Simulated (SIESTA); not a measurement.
CuNi in SIESTA: the effect of fixed moment

Crystal: CuNi.

```xyz
2
Lattice="1.2390 0.7153 4.0715 -1.2390 0.7153 4.0715 0.0000 -1.4307 4.0715" Properties=species:S:1:pos:R:3 pbc="T T T"
Cu    0.0000    0.0000    0.0000
Ni    0.0000    0.0000    6.1073
```

The cell comes from a database or a generator and needn't be the stable form of this composition.

Alike in all runs:

```yaml
Program: SIESTA 5.4.2
Task: single point
Functional: PBE
Potentials_or_basis: PseudoDojo 0.4 standard (PBE files)
Basis: DZP (energy shift 0.003 Ry; two zetas on semicore shells)
Grid_cutoff: 800 Ry
Energy_shift: 0.003 Ry
k_mesh: 12 × 12 × 12
Occupations: fermi-dirac, width 0.05 eV
Spin: collinear spin, ferromagnetic start
Starting_moments: "[0.6, 1.0] μB"
```

Q: One run gave: energy over the lowest run 561.8 meV/atom; pressure 17.8 GPa. Which fixed moment did it use?
A. 0
B. 2
C. 1

A: B.

```tsv
fixed moment	energy over the lowest run (meV/atom)	pressure (GPa)
0	0.0	7.9
1	83.4	10.9
2	561.8	17.8
```

Caveats: short orbitals over semicore shells can move pressures by several GPa; the basis of atomic orbitals isn't converged, which shifts pressures, moduli and gaps; the total moment is fixed, so each spin has its own Fermi level; the moment is held away from its start (some runs).

Run times: 3 timed runs behind this (PBE single point; inputs of 2 atoms) needed 6 to 6.5 min of wall time each, on one thread of Intel Xeon Platinum 8488C (Sapphire Rapids). Launch command of the longest: `siesta CuNi.fdf > CuNi.out 2>&1`. The hosts were shared with other jobs.
